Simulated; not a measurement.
Method: DFT PBE, scalar-relativistic, plane waves, PAW. Settings: cutoff 420 eV, Γ-centred meshes spaced at most about 0.3 Å⁻¹, and about 0.25 Å⁻¹ or finer for metals (2π included), Gaussian smearing. No spin polarisation.

Each guess is relaxed in cell and atoms at zero pressure, on a coarse mesh first where it starts far from rest and then on a converged one. The steps can't lower the symmetry of the start, but it can rise. Energies are static (0 K, no zero-point motion).

This guess for GePt isn't its lowest structure:

Space group Fm-3m (No. 225). a = 5.158 Å, b = 5.158 Å, c = 5.158 Å, α = 90.00°, β = 90.00°, γ = 90.00°
```
atom  site  symmetry       x       y       z
  Ge    4b      m-3m  0.5000  0.0000  0.0000
  Pt    4a      m-3m  0.0000  0.0000  0.0000
```

Q: Where does the relaxation end?

A: Fm-3m at 17.1 Å³/atom → Fm-3m (rock salt type) at 17.7 Å³/atom. Conventional cell: a = 5.212 Å. Around Ge lie 6 Pt at 2.61 Å; Pt has 6 Ge at 2.61 Å.

```
Ge Pt
1.0
     0.00000    2.60612    2.60612
     2.60612    0.00000    2.60612
     2.60612    2.60612    0.00000
Ge Pt
1 1
Direct
  0.00000 0.00000 0.00000
  0.50000 0.50000 0.50000
```

Q: Compare it with the lowest GePt structure at this level.

A: It lies 266 meV/atom above the lowest of the 9 forms computed, a structure that the Crystallography Open Database (COD) lists, of the MnP type. Space group Pnma (No. 62), orthorhombic, a = 5.827 Å, b = 3.745 Å, c = 6.191 Å. Ge is surrounded by 6 Pt at 2.51–2.70 Å and 2 Ge at 3.07 Å; Pt has 6 Ge at 2.51–2.70 Å and 4 Pt at 3.00–3.04 Å. That form has 16.9 Å³/atom and no gap on its mesh, nor has the guess's end. Counting Ge atoms around Pt (those within 1.25 times the shortest such distance or 1.15 times the sum of covalent radii), the guess's end and the lowest form both have Pt 6.

These runs have no spin–orbit coupling, which can matter for Pt. Some structure types and database cells were kept out of the candidates from the start, so a known form may be missing.
